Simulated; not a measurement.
Barrier of one jump, Mg in GaP

Method: DFT PBE, scalar-relativistic, plane waves, PAW. Run with 420 eV cutoff, 2×2×2 k-mesh, Gaussian smearing of 0.02 eV, no spin polarisation.

Host crystal, relaxed:

```
Ga P
1.0
     0.00000    2.75256    2.75256
     2.75256    0.00000    2.75256
     2.75256    2.75256    0.00000
Ga P
1 1
Direct
  0.00000 0.00000 0.00000
  0.25000 0.25000 0.25000
```

In a supercell of 16 host sites with charge +2, interstitial Mg hops to an equivalent place, moving 3.89 Å between the relaxed ends. Climbing-image nudged elastic band at fixed cell with images 0 (start) to 6 (end), the path measured over all atoms, converged to 0.05 eV/Å; the order of the saddle wasn't checked, and the small cell leaves errors of about a tenth of an eV.

Supercell rows in host cell vectors: 0 -2 2; 0 0 2; -2 0 2. Mg was set at (0.750, 0.750, 0.750) of the host cell.

At the relaxed start Mg has 4 Ga at 2.51 Å, 6 P at 2.76 Å.

Task: What barrier does the band give, and what surrounds the atom at the top?

Result: 0.51 eV at image 5, where Mg has 3 P at 2.41 Å, 3 Ga at 2.52 Å. An image lies below the start, so the start isn't the lowest place along this path.

Cost: 1 run of about 18 core-minutes, on Arm Neoverse V1 (shared hosts).